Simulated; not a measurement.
## Sb: the effect of target pressure

Crystal: Sb.

```
Sb
1.0
    -1.57654    1.57654    2.71194
     1.57654   -1.57654    2.71194
     1.57654    1.57654   -2.71194
Sb
1
Direct
  0.00000 0.00000 0.00000
```

This isn't the form of Sb at room conditions, which is rhombohedral.

Alike in all runs:

```yaml
Program: an electronic-structure code
Task: relaxation of cell and atoms
Functional: PBEsol
Potentials_or_basis: all-electron LAPW, scalar-relativistic
Basis_error_allowed: 0.001 eV/atom
k_mesh: 12 × 12 × 12
Occupations: fermi-dirac, width 0.05 eV
Spin: no spin polarisation
```

Each run relaxes the cell or the atoms first.

Question: One run gave: relaxed volume 23.47 Å³/atom. Which target pressure did it use?
A. 10 GPa
B. 30 GPa
C. 5 GPa
D. 20 GPa
E. 0 GPa

Answer: A.

```csv
target pressure,relaxed volume (Å³/atom)
0 GPa,26.32
5 GPa,24.69
10 GPa,23.47
20 GPa,21.70
30 GPa,20.43
```

Caveats: the volume moved by over 15 % (some runs).

Time and hardware: 5 timed runs behind this (PBEsol cell relaxation) took 51 to 65 s of wall time each (median 57 s), on one thread of AMD EPYC 7R43 (Zen 3). The hosts were shared, so the times are rough. The program was a development build.
